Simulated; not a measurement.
# Ba4NaBi3O12 — coordination and ¹⁷O quadrupole coupling

Cell: a computed structure from the Materials Project (it need not be an observed phase), taken as it stands.

Space group Im-3m (No. 229); a = 8.6993 Å.

| site | Wyckoff | site symmetry | x | y | z |
| --- | --- | --- | --- | --- | --- |
| Na | 2a | m-3m | 0.0000 | 0.0000 | 0.0000 |
| Ba | 8c | .-3m | 0.2500 | 0.7500 | 0.2500 |
| Bi | 6b | 4/mm.m | 0.0000 | 0.5000 | 0.0000 |
| O9 | 12e | 4m.m | 0.0000 | 0.0000 | 0.7349 |
| O10 | 12d | -4m.2 | 0.5000 | 0.2500 | 0.0000 |

One atom of each set is listed; the run and its k-mesh use a cell of 20 atoms with edges of 7.53, 7.53, 7.53 Å.

Level of theory: DFT, PBE, plane waves and PAW, scalar-relativistic, 420 eV cutoff, Γ-centred 4×4×4 k-points, Fermi–Dirac smearing 0.02 eV.

Q(¹⁷O) = -25.58 mb.

(1) Rank these O sites by |C_Q|, smallest first.
A. O10: 2 Bi at 2.17 Å, angle 180°; also 4 Ba at 3.08 Å
B. O9: 1 Bi at 2.04 Å, 1 Na at 2.31 Å, angle 180°; also 4 Ba at 3.08 Å

Answers

(1) A (7.45 MHz, η = 0.00), B (8.95 MHz, η = 0.00).

An axis of threefold or higher order runs through O10 and O9, so V_zz lies along it and η is zero.

The largest force is 0.3 eV/Å, so the atoms aren't at the calculated equilibrium and relaxing them would move these values. Without spin–orbit coupling the gradients at and beside Bi can be off by some per cent, at some sites by more. With a gap of 0.3 eV on this mesh, the gradients can still move by some per cent as the k-mesh gets denser.

Timing: the run behind this (20 atoms in its input) took 41 s on one thread of Intel Xeon Platinum 8175M (Skylake/Cascade Lake), with a peak memory of 0.88 GiB. The command was `dft run input.yaml --threads 1 --pin off --max-ram 2560MiB --backend cpu --events-out ev --progress --plain --runs-dir out`. The host was shared with other jobs. The program was a development build.
